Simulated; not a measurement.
**Coordination and 25Mg quadrupole coupling in KMg₃AlSi₃H₂O₁₂**

Cell: a computed structure from the Materials Project (it need not be an observed phase), atoms as given.

```
K Mg Al Si H O
1.0
     5.36147    0.00000    0.00000
     2.68014    4.64614    0.00000
     1.00170    1.73023   10.38861
K Mg Al Si H O
1 3 1 3 2 12
Direct
  0.99901 0.99529 0.97864
  0.33698 0.82768 0.50627
  0.66610 0.16023 0.50526
  0.99780 0.50418 0.50568
  0.66583 0.73457 0.76830
  0.33356 0.39890 0.77262
  0.33168 0.26749 0.23460
  0.66453 0.59963 0.23483
  0.99938 0.09773 0.69091
  0.01200 0.90288 0.30505
  0.66456 0.79635 0.59981
  0.33506 0.45696 0.61232
  0.33134 0.21301 0.38955
  0.66437 0.53953 0.38977
  0.01265 0.46743 0.82746
  0.99794 0.46692 0.17572
  0.56475 0.05812 0.82851
  0.42115 0.61037 0.82834
  0.48683 0.95540 0.17607
  0.50893 0.44538 0.17438
  0.00005 0.13288 0.59792
  0.00548 0.86906 0.39799
```

Atom numbers follow the list; atoms alike are taken as one site, whose name carries the number of the first.

Computed with an electronic-structure code: DFT, PBE, plane waves and PAW, scalar-relativistic, 420 eV cutoff, Γ-centred 5×5×3 k-points, Fermi–Dirac smearing 0.02 eV.

Q(25Mg) = 199.4 mb.

Q: Order the Mg environments from the weakest to the strongest quadrupole coupling.
A. Mg2: 6 O at 2.02–2.19 Å
B. Mg3: 6 O at 2.02–2.16 Å
C. Mg4: 6 O at 2.02–2.17 Å

A: B (2.83 MHz, η = 0.84), C (5.04 MHz, η = 0.54), A (5.64 MHz, η = 0.82).

The run behind this (22 atoms in its input) needed 48 s of wall time on one thread of AMD EPYC 9R45 (Zen 5). The command was `dft run input.yaml --threads 1 --pin off --max-ram 2560MiB --backend cpu --events-out ev --progress --plain --runs-dir out`. The host was shared, and the program was a development build.
